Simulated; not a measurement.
Free-standing sheet of NiCl2, cell area 10.332 Å²:

```
CELL_PARAMETERS angstrom
3.45399 0.00000 0.00000
-1.72700 2.99125 0.00000
0.00000 0.00000 31.24103
ATOMIC_POSITIONS crystal
Cl 0.00000 0.00000 0.45789
Ni 0.66667 0.33333 0.50000
Cl 0.33333 0.66667 0.54211
```

Theory: DFT PBE+D3(BJ), scalar-relativistic, plane waves, PAW. Cutoff 420 eV; k points 9×9×1 on the computed 3-atom cell (Γ-centred); Gaussian smearing, width 0.02 eV; collinear spin from starting moments 0.23 1.62 0.23 μB. No periodic images along c.

In an external field along +c, atoms held, its energy changes by -4.667 meV a cell at +0.2 V/Å and by -4.667 meV at −0.2 V/Å.

(1) What dipole and polarisability along c does the sheet have?

(2) What thickness does that polarisability stand for?

(3) Predict the energy change at +0.35 V/Å.

The cell holds one magnetic atom, so it can only be ferromagnetic; an antiferromagnetic order may lie lower. Semilocal functionals without U can misjudge the magnetic state of such a slab.

Answers

(1) ΔE = −pF − αF²/2. The odd part gives p = −[ΔE(+F) − ΔE(−F)]/(2F) = 0.0000 e·Å a cell (none within the accuracy). The even part gives α = −[ΔE(+F) + ΔE(−F)]/F² = 0.2334 e·Å²/V.

(2) α/(ε0·A) = 0.2334 × 180.95/10.332 = 4.09 Å. For a slab of thickness t and dielectric constant ε this equals t(1 − 1/ε), so it is the thickness over which the sheet would screen the field wholly.

(3) −p·0.35 − α·0.35²/2 = -14.29 meV; the calculation gives -14.30 meV, so the response is still linear.

Wall times with 3 atoms in the input: PBE+D3(BJ) single point (3 runs), 47 to 50 s each on 2 threads; PBE+D3(BJ) cell relaxation (2 runs), 81 s to 2.5 min each on 1 to 2 threads. They ran on Arm Neoverse V1 (where recorded). Launch command of the longest: `dft run input.yaml --threads 2 --pin off --max-ram 6144MiB --backend cpu --events-out ev --progress --plain --runs-dir out`. This isn't a like-for-like benchmark. Some hosts were shared, so the times are rough. The program was a development build.
